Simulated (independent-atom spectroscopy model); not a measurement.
**LaCuSO: electron mean free paths**

Material: LaCuSO, density 6.117 g/cm³ (from a cell in the Crystallography Open Database). Computed with TPP-2M (inelastic) and free-atom Dirac partial waves (elastic, transport); the effective attenuation length for overlayers is L = λ(1 − 0.738 ω) with albedo ω = λ/(λ + λ_tr). The TPP-2M gap parameter is set to 0, which shortens the paths if the solid is an insulator. Both formulas are extrapolated above 2 keV.

Input settings:

```yaml
task: "transport"
elements: ["La", "Cu", "S", "O"]
counts: [1, 1, 1, 1]
density: 6.117   # g/cm^3
electron_energy: [265.0, 500.0, 700.0, 1000.0, 2000.0, 3870.0, 8000.0, 10000.0]   # eV
valence_electrons: 32
tpp_gap_parameter: 0.0   # eV
```

TPP-2M valence count per formula unit: 32; free-electron plasmon energy 25.5 eV.

```
energy (eV)  inelastic λ (nm)  elastic (nm)  transport (nm)  albedo  attenuation length (nm)
        265             0.737         0.456            1.49   0.331                    0.557
        500              1.10         0.625            2.60   0.298                    0.861
        700              1.40         0.747            3.74   0.272                     1.12
       1000              1.82         0.910            5.70   0.242                     1.50
       2000              3.11          1.37            14.0   0.182                     2.70
       3870              5.31          2.07            35.8   0.129                     4.80
       8000              9.72          3.36             106   0.084                     9.12
      10000              11.7          3.92             150   0.073                     11.1
```
